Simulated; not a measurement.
Crystal: GdTlS2.

```
CELL_PARAMETERS angstrom
2.03365 1.17413 7.48694
-2.03365 1.17413 7.48694
0.00000 -2.34826 7.48694
ATOMIC_POSITIONS crystal
Tl 0.50000 0.50000 0.50000
Gd 0.00000 0.00000 0.00000
S 0.73335 0.73335 0.73335
S 0.26665 0.26665 0.26665
```

The cell comes from a database or a generator and needn't be the stable form of this composition.

```yaml
Program: an electronic-structure code
Task: relaxation of cell and atoms
Functional: LDA
Potentials_or_basis: built-in PAW
Cutoff: "420 eV (not typed: the program's choice for these potentials)"
k_mesh: 8 × 8 × 8
Occupations: fermi-dirac, width 0.05 eV
Spin: collinear spin, ferromagnetic start
Starting_moments: "[0.0, 7.0, 0.0, 0.0] μB"
Hubbard_terms: Gd f U = 1 eV
```

At the start: volume 26.82 Å³/atom.

Problem. Where does the relaxation end?

Solution. It ends after 7 steps and the volume is 24.65 Å³/atom (-8.1 %); space group R-3m (No. 166, to 0.05 Å); moment 7.00 μB per cell.

Step by step:
```
step  energy change (eV)  largest force (eV/Å)  volume (Å³)
   1              0.0000                0.1437       107.26
   2             -0.0726                0.5740        96.59
   3             -0.1139                0.1488        98.21
   4             -0.1170                0.0060        98.77
   5             -0.1171                0.0008        98.60
   6             -0.1159                0.0008        98.60
   7             -0.1159                0.0008        98.60
```

Final structure:
```yaml
crystal:
  lattice:
    - [1.98040, 1.14338, 7.25744]
    - [-1.98040, 1.14338, 7.25744]
    - [0.00000, -2.28677, 7.25744]
  atoms:
    - { symbol: Tl, position: [0.50000, 0.50000, 0.50000] }
    - { symbol: Gd, position: [0.00000, 0.00000, 0.00000] }
    - { symbol: S, position: [0.73495, 0.73495, 0.73495] }
    - { symbol: S, position: [0.26505, 0.26505, 0.26505] }
```

Caveat: the magnetic or orbital state may not be the lowest; the plane-wave basis is chosen anew once the cell has moved, so the energies of steps on either side of that aren't comparable; a cell with one magnetic atom can't hold antiferromagnetic order, which such compounds often take; the PAW data sets come from PBE, with cores solved anew for the run's functional, which leaves a small shift of forces and pressure.

The LDA+U cell relaxation behind this (4 atoms in its input) needed 2 min of wall time on 2 threads of Arm Neoverse V1, with a peak memory of 0.79 GiB. The command was `dft run input.yaml --threads 2 --pin off --max-ram 5632MiB --backend cpu --events-out ev --progress --plain --runs-dir out`. The host was shared, and the program was a development build.
